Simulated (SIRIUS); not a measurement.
SnS under changes of volume

One of the cells (35.506 Å³/atom); the others are scaled copies at fixed shape and fractional positions:

```xyz
2
Lattice="0.0000 3.2868 3.2868 3.2868 0.0000 3.2868 3.2868 3.2868 0.0000" Properties=species:S:1:pos:R:3 pbc="T T T"
Sn    0.0000    0.0000    0.0000
S     1.6434    1.6434    1.6434
```

Measurements of this composition are mostly on another form, of space group No. 62.

- Program: SIRIUS 7.12.0
- Functional: PBEsol
- Potentials or basis: PseudoDojo 0.4.1 PBEsol standard (scalar relativistic)
- Cutoff: 983 eV
- Density cutoff: 3932 eV
- k mesh: 7 × 7 × 7
- Occupations: fermi-dirac, width 0.05 eV
- Spin: no spin polarisation

```csv
volume (Å³/atom),energy over the lowest point (meV/atom),pressure (GPa),gap on the mesh (eV)
32.722,0.32,0.4,0.12
33.418,0.00,-0.4,0.19
34.114,?,?,?
35.506,17.62,-2.3,0.38
36.203,28.87,-2.9,0.43
36.899,42.40,-3.4,0.48
```

Problem. What does the run at 34.114 Å³/atom give?

Solution. Energy over the lowest point 2.93 meV/atom; pressure -1.1 GPa; gap on the mesh 0.26 eV.

Worked out: A Birch-Murnaghan fit of order 3 (a polynomial in V^(-2/3)) to the other rows has its minimum at 33.13 Å³/atom with B0 = V·E''(V) = 37 GPa and B' = 3.2. It gives 2.96 meV/atom at 34.114 Å³/atom, against the run's 2.93, and -dE/dV = -1.0 GPa, against -1.1. A straight line through the other rows of the gap, of slope 3.02 eV per unit of ln V, gives 0.25 eV, against the run's 0.26.

Energies are extrapolated to zero smearing.

Caveats: spin-orbit coupling is left out, which moves the levels of the heavy elements; an odd mesh through Γ misses points on the zone boundary, where band edges often lie.

Timing: 6 timed runs behind this (PBEsol single point; inputs of 2 atoms) needed 34 to 45 s of wall time each (median 38 s), on one thread of Intel Xeon Platinum 8488C (Sapphire Rapids). The hosts were shared, so the times are rough.
